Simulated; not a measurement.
Runs of the program on Mg5Se. Symmetry: Cm, No. 8, monoclinic system. The conventional cell has a = 10.841 Å, b = 3.441 Å, c = 7.921 Å, α = 90.00°, β = 107.57°, γ = 90.00°. Around Se (site symmetry m) lie 6 Mg at 2.69 to 2.80 Å. Mg (site symmetry m) has 2 Se at 2.80 Å as nearest neighbours. Mg (site symmetry m) has 2 Se at 2.69 Å and 1 Mg at 3.05 Å as nearest neighbours. Mg (site symmetry m) has 12 Mg at 3.05 to 3.44 Å as nearest neighbours. Mg (site symmetry m) has 11 Mg at 3.17 to 3.44 Å as nearest neighbours. Mg (site symmetry m) has 2 Se at 2.76 Å as nearest neighbours. The cell comes from a database or a generator and needn't be the stable form of this composition.

```tsv
task	level	cell	points for each segment of the path	gap on the mesh (eV)	pressure (GPa)	relaxed volume (Å³/atom)	largest force (eV/Å)
single point	PBEsol	atoms moved at random, drawn with an rms of 0.05 Å	-	none	-1.1	-	0.39
relaxation of cell and atoms	PBEsol	relaxed	-	none	0.0	22.78	0.01
single point	PBEsol	as given	-	none	(b)	-	0.11
band structure	PBE	as given	14	none	0.0	-	0.05
relaxation of cell and atoms	PBEsol+D3(BJ)	relaxed	-	none	0.0	(a)	-
relaxation of cell and atoms	PBEsol+D3(BJ)-ATM	relaxed	-	none	0.0	21.67	0.01
relaxation of cell and atoms	PBE	relaxed	-	none	0.0	23.42	-
```

Alike in all rows: potentials or basis built-in PAW; no spin polarisation; k mesh 8 × 8 × 4; cutoff (eV) 420; smearing fermi-dirac 0.05 eV.

Problem. Estimate the missing entries.

Solution. (a) 21.50; (b) -1.0.

Caveats: the PAW data sets come from PBE, with cores solved anew for the run's functional, which leaves a small shift of forces and pressure (some runs); the plane-wave basis is chosen anew once the cell has moved, so the energies of steps on either side of that aren't comparable (some runs); pairwise dispersion overbinds metals, which lowers pressure and volume (some runs).

A k mesh can miss the band edges, and the runs leave out spin-orbit coupling on Se.

A gap of «none» marks a metal or a gap under the smearing width.

Timing: 7 timed runs behind this (inputs of 6 atoms) took 32 s to 3.1 min of wall time each (median 1.8 min), on 1 to 2 threads of various AMD EPYC and Intel Xeon processors. Of these: PBE band structure, 41 s on 2 threads; PBEsol single point (2 runs), 32 to 72 s each on one thread; PBE cell relaxation, 1.8 min on 2 threads; PBEsol+D3(BJ) cell relaxation, 2.7 min on 2 threads; PBEsol cell relaxation, 3.1 min on one thread. The times give a sense of scale, and aren't a controlled comparison. The hosts were shared, and the program was a development build.
